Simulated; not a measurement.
The system is CaSi.

```xyz
4
Lattice="2.2950 -5.3975 0.0000 2.2950 5.3975 0.0000 0.0000 0.0000 3.9100" Properties=species:S:1:pos:R:3 pbc="T T T"
Ca    2.2950    1.5113    0.9775
Ca    2.2950   -1.5113    2.9325
Si    2.2950    4.6418    0.9775
Si    2.2950   -4.6419    2.9325
```

Base run:

| Property | Result |
| --- | --- |
| Program | unnamed code |
| Functional | PBEsol |
| Potentials or basis | all-electron LAPW, scalar-relativistic |
| Cutoff | 188 eV |
| Density cutoff | 751 eV |
| Basis error allowed | 0.001 eV/atom |
| k mesh | 6 × 6 × 7 |
| Occupations | fermi-dirac, width 0.05 eV |
| Spin | no spin polarisation |

Its results: pressure -2.8 GPa; largest force 0.200 eV/Å.

Problem. The run is repeated on the same cell with these changes: functional from PBEsol to LDA; basis error allowed from 0.001 eV/atom to 0.002 eV/atom. What comes out?

Solution. Pressure -4.5 GPa; largest force 0.220 eV/Å.

Not every run made on this cell is shown here.

Wall time of the runs with 4 atoms in the input: PBEsol single point, 10 s on 2 threads of Arm Neoverse V2; LDA band structure, 22 s on 2 threads of Intel Xeon at 2.5 GHz (Skylake/Cascade Lake). Each time covers all that its run computed. The hosts were shared with other jobs. The program was a development build.
